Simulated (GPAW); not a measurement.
The system is AgI.

```
I Ag
1.0
     0.00000    3.23650    3.23650
     3.23650    0.00000    3.23650
     3.23650    3.23650    0.00000
I Ag
1 1
Direct
  0.75000 0.75000 0.75000
  0.00000 0.00000 0.00000
```

Measurements of this composition are mostly on another form, of space group No. 229.

Base run:

* Program: GPAW 26.7.0
* Functional: PBEsol
* Potentials or basis: PAW data sets generated in the run's folder for this functional
* Cutoff: 600 eV
* Basis: pw
* k mesh: 7 × 7 × 7
* Occupations: fermi-dirac, width 0.05 eV
* Spin: no spin polarisation
* Hubbard terms: Ag d U = 8 eV

Its results: band gap on the k mesh 2.13 eV, direct; pressure 1.7 GPa.

Question: The run is repeated on the same cell with these changes: hubbard terms from Ag d U = 8 eV to Ag d U = 1 eV. What comes out?

Answer: Band gap on the k mesh 1.34 eV, direct; pressure 0.2 GPa.

Caveats: spin-orbit coupling is left out, which moves the levels of the heavy elements.

Run times: of two timed runs behind this (PBEsol+U band structure; inputs of 2 atoms), the shorter needed 77 s of wall time and the longer 83 s, on one thread of Intel Xeon Platinum 8375C (Ice Lake). The hosts were shared with other jobs.
